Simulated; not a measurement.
The system is AlIr.

```
Ir Al
1.0
     2.99455    0.00000    0.00000
     0.00000    2.99455    0.00000
     0.00000    0.00000    2.99455
Ir Al
1 1
Direct
  0.50000 0.50000 0.50000
  0.00000 0.00000 0.00000
```

The cell comes from a database or a generator and needn't be the stable form of this composition.

```yaml
Program: an electronic-structure code
Task: relaxation of cell and atoms
Functional: PBE
Potentials_or_basis: built-in PAW
Cutoff: "420 eV (not typed: the program's choice for these potentials)"
k_mesh: 9 × 9 × 9
Occupations: fermi-dirac, width 0.05 eV
Spin: no spin polarisation
```

At the start: volume 13.43 Å³/atom.

Where does the relaxation end?

It ends after 5 steps and the volume is 13.70 Å³/atom (+2.1 %); space group Pm-3m (No. 221, to 0.05 Å).

The path:
```tsv
step	energy change (eV)	largest force (eV/Å)	volume (Å³)
1	0.0000	0.0000	26.85
2	-0.0064	0.0000	27.65
3	-0.0080	0.0000	27.42
4	-0.0080	0.0000	27.41
5	-0.0083	0.0000	27.41
```

Final structure:
```
CELL_PARAMETERS angstrom
3.01499 0.00000 0.00000
0.00000 3.01499 0.00000
0.00000 0.00000 3.01499
ATOMIC_POSITIONS crystal
Ir 0.50000 0.50000 0.50000
Al 0.00000 0.00000 0.00000
```

Caveat: the plane-wave basis is chosen anew once the cell has moved, so the energies of steps on either side of that aren't comparable.

Cost: the PBE cell relaxation behind this (2 atoms in its input) took 3 s of wall time on 2 threads of AMD EPYC 7R13 (Zen 3), with a peak memory of 0.35 GiB. The command was `dft run input.yaml --threads 2 --pin off --max-ram 5632MiB --backend cpu --events-out ev --progress --plain --runs-dir out`. The host was shared, so the time is rough. The program was a development build.
